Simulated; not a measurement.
Input of a run:

The input input.yaml:

```yaml
crystal:
  lattice:
    - [2.91612407, 0.0, 0.0]
    - [0.0, 2.91612407, 0.0]
    - [0.0, 0.0, 2.91612407]
  atoms:
    - { symbol: Ru, position: [0.0, 0.0, 0.0] }
    - { symbol: Si, position: [0.5, 0.5, 0.5] }
hamiltonian:
  xc: blyp
  pseudopotentials: { kind: paw }
  dispersion: d3bj
  hubbard: { sites: [{ species: Ru, l: d, u_eff: 8.0 }], double_counting: fll }
kpoints:
  mp_grid: { grid: [9, 9, 9] }
scf:
  occupations: { method: gaussian, width: 0.05 }
  n_extra_bands: 6
output:
  forces: true
  stress: true
  eigenvalues: true
  dos: { projected: false, de: 0.05, nscf_kmesh: { grid: [14, 14, 14] } }
basis:
  ecutwfc: "40.4 Ry"
```

Potentials or basis: built-in PAW.

Run with:

```sh
$ dft run input.yaml --threads 1 --pin off --max-ram 2560MiB --backend cpu --events-out ev --progress --plain --runs-dir out
```

**Question.** What does it give for the pressure?

**Answer.** -7.6 GPa.

**Question.** What does it give for the density of states at the Fermi level?

**Answer.** 0.19 states/eV per cell.

**Question.** Predict the band gap on the k mesh.

**Answer.** None (metal or under the smearing width).

States per cell in windows of 1 eV (zero at the Fermi level; states under -8 eV left out):
| from (eV) | total |
| --- | --- |
| -8.0 | 0.51 |
| -7.0 | 1.50 |
| -6.0 | 1.38 |
| -5.0 | 1.49 |
| -4.0 | 2.78 |
| -3.0 | 1.58 |
| -2.0 | 0.50 |
| -1.0 | 0.23 |
| 0.0 | 0.64 |
| 1.0 | 1.44 |
| 2.0 | 0.65 |
| 3.0 | 0.82 |
| 4.0 | 0.62 |
| 5.0 | 1.15 |
| 6.0 | 1.18 |
| 7.0 | 0.74 |

Caveat: U without spin polarisation on a metal has little footing; pairwise dispersion overbinds metals, which lowers pressure and volume; the PAW data sets come from PBE, with cores solved anew for the run's functional, which leaves a small shift of forces and pressure; the U is typed as a test and isn't derived for this compound.

The run behind this (2 atoms in its input) took 4.3 s of wall time on one thread of Arm Neoverse V1, with a peak memory of 0.3 GiB. The host was shared, and the program was a development build.
